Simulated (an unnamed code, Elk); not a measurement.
# Hf: computed DOS

```cif
data_structure
_symmetry_space_group_name_H-M 'Fm-3m'
_symmetry_Int_Tables_number 225
_cell_length_a 4.4400
_cell_length_b 4.4400
_cell_length_c 4.4400
_cell_angle_alpha 90.000
_cell_angle_beta 90.000
_cell_angle_gamma 90.000
_cell_volume 87.53
loop_
_atom_site_label
_atom_site_type_symbol
_atom_site_symmetry_multiplicity
_atom_site_Wyckoff_symbol
_atom_site_fract_x
_atom_site_fract_y
_atom_site_fract_z
_atom_site_occupancy
Hf1 Hf 4 a 0.00000 0.00000 0.00000 1
```

The runs use the primitive cell with vectors (0.000, 2.220, 2.220), (2.220, 0.000, 2.220), (2.220, 2.220, 0.000) Å, to which the k mesh refers.

The cell is COD entry 1534929, as deposited and not checked against the literature; nothing was relaxed.

Spin–orbit coupling is left out, though it moves levels of the heavy atoms by tenths of an eV or more.

These are results of Elk 11.2.3 with local patches, DFT, PBE, all-electron APW+lo, Dirac cores, scalar-relativistic bands, not measurements.

Numerical set-up: a Γ-centred 13×13×13 k mesh, Fermi–Dirac smearing of 0.0272 eV, R·Kmax = 8 on the mean sphere radius, lmax = 10, no spin polarisation; the unnamed code's LAPW agrees with Elk's plain run of this crystal in finding no gap (where the two part, Elk's levels and gaps are left out).

States per eV and cell, averaged over 0.6 eV, from -7.3 to 5.9 eV, with energies (bin centres) from the Fermi level; empty bins are left out. The partial columns, the largest 3 alone, are parts inside the muffin-tin spheres by angular momentum, or the part between the spheres (interstitial), summed over atoms of an element.

```json
{"E (eV)": "-7.1", "total": "0.02", "Hf d": "0.00", "interstitial": "0.01", "Hf p": "0.00"}
{"E (eV)": "-6.5", "total": "0.07", "Hf d": "0.00", "interstitial": "0.04", "Hf p": "0.00"}
{"E (eV)": "-5.9", "total": "0.11", "Hf d": "0.00", "interstitial": "0.05", "Hf p": "0.01"}
{"E (eV)": "-5.3", "total": "0.15", "Hf d": "0.00", "interstitial": "0.07", "Hf p": "0.01"}
{"E (eV)": "-4.8", "total": "0.20", "Hf d": "0.01", "interstitial": "0.10", "Hf p": "0.02"}
{"E (eV)": "-4.2", "total": "0.29", "Hf d": "0.03", "interstitial": "0.14", "Hf p": "0.03"}
{"E (eV)": "-3.6", "total": "0.52", "Hf d": "0.12", "interstitial": "0.23", "Hf p": "0.04"}
{"E (eV)": "-3.0", "total": "0.77", "Hf d": "0.25", "interstitial": "0.33", "Hf p": "0.05"}
{"E (eV)": "-2.4", "total": "0.77", "Hf d": "0.31", "interstitial": "0.31", "Hf p": "0.05"}
{"E (eV)": "-1.9", "total": "0.84", "Hf d": "0.43", "interstitial": "0.31", "Hf p": "0.05"}
{"E (eV)": "-1.3", "total": "1.00", "Hf d": "0.55", "interstitial": "0.35", "Hf p": "0.08"}
{"E (eV)": "-0.7", "total": "1.10", "Hf d": "0.58", "interstitial": "0.40", "Hf p": "0.11"}
{"E (eV)": "-0.1", "total": "1.39", "Hf d": "0.70", "interstitial": "0.49", "Hf p": "0.16"}
{"E (eV)": "0.5", "total": "1.46", "Hf d": "0.79", "interstitial": "0.47", "Hf p": "0.15"}
{"E (eV)": "1.0", "total": "1.03", "Hf d": "0.61", "interstitial": "0.30", "Hf p": "0.08"}
{"E (eV)": "1.6", "total": "1.01", "Hf d": "0.71", "interstitial": "0.24", "Hf p": "0.04"}
{"E (eV)": "2.2", "total": "0.93", "Hf d": "0.69", "interstitial": "0.19", "Hf p": "0.03"}
{"E (eV)": "2.8", "total": "0.95", "Hf d": "0.70", "interstitial": "0.20", "Hf p": "0.03"}
{"E (eV)": "3.3", "total": "0.99", "Hf d": "0.72", "interstitial": "0.19", "Hf p": "0.03"}
{"E (eV)": "3.9", "total": "0.71", "Hf d": "0.54", "interstitial": "0.12", "Hf p": "0.02"}
{"E (eV)": "4.5", "total": "0.71", "Hf d": "0.56", "interstitial": "0.11", "Hf p": "0.02"}
{"E (eV)": "5.1", "total": "0.78", "Hf d": "0.63", "interstitial": "0.10", "Hf p": "0.02"}
{"E (eV)": "5.7", "total": "1.02", "Hf d": "0.84", "interstitial": "0.12", "Hf p": "0.03"}
```

Problem. Which of the resolved shells contributes most within 0.3 eV of the Fermi level?

Solution. Hf d, with 51 % of all states there; Hf p follows with 12 %.

Problem. Where is the centre of the filled Hf d states between -15 eV and the top of the filled states?

Solution. -1.53 eV from the Fermi level.

Wall time: unnamed code, 25 s, on one thread (processor not recorded). The unnamed code was a development build.
